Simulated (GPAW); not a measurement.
Input of a GPAW 26.7.0 run:

File run.py:

```python
from ase import Atoms
from ase.filters import FrechetCellFilter
from ase.io import write
from ase.optimize import BFGS
from ase.units import GPa
from gpaw import GPAW, PW, setup_paths

setup_paths.insert(0, '.')

atoms = Atoms(['Au', 'Ti'],
              cell=[[3.254, 0.0, 0.0],
                    [0.0, 3.254, 0.0],
                    [0.0, 0.0, 3.254]],
              scaled_positions=[[0.0, 0.0, 0.0],
                                [0.5, 0.5, 0.5]],
              pbc=True)

calc = GPAW(mode=PW(600),
            xc='PBEsol',
            kpts={'size': (8, 8, 8), 'gamma': True},
            occupations={'name': 'fermi-dirac', 'width': 0.05},
            nbands=24,
            convergence={'density': 1e-05, 'forces': 0.0001},
            maxiter=150,
            txt='gpaw.txt')
atoms.calc = calc
opt = BFGS(FrechetCellFilter(atoms, scalar_pressure=2 * GPa), trajectory='relax.traj', logfile='-')
done = opt.run(fmax=0.02, steps=60)
calc.write('gs.gpw')
write('result.traj', atoms)
print('Converged:', done)
print('Cell:', atoms.cell.cellpar().round(4))
print('Volume:', round(atoms.get_volume(), 4))
print(atoms.get_scaled_positions().round(5))
```

Potentials or basis: PAW data sets generated in the run's folder for this functional, pw.

Run with:

```bash
$ gpaw-setup -f PBEsol Au Ti
$ OMP_NUM_THREADS=1 python run.py
```

(1) What does it give for the relaxed volume?

(2) Estimate the band gap on the k mesh.

(3) Predict the relaxed cell.

(4) Estimate the space group after relaxing (to 0.05 Å).

## Answers

(1) 16.52 Å³/atom.

(2) none (metal or under the smearing width).

(3) a = 3.209 Å, b = 3.209 Å, c = 3.209 Å, α = 90.00°, β = 90.00°, γ = 90.00°.

(4) Pm-3m (No. 221).

Caveat: with these Cu and Au data sets, volumes or pressures lay over 1.5 % or 2 GPa off other programs in two to four cells of ten; the real-space grid changes only in steps as the cell moves.

Timing: the PBEsol cell relaxation behind this (2 atoms in its input) took 54 s of wall time on one thread of Arm Neoverse V2. The host was shared with other jobs.
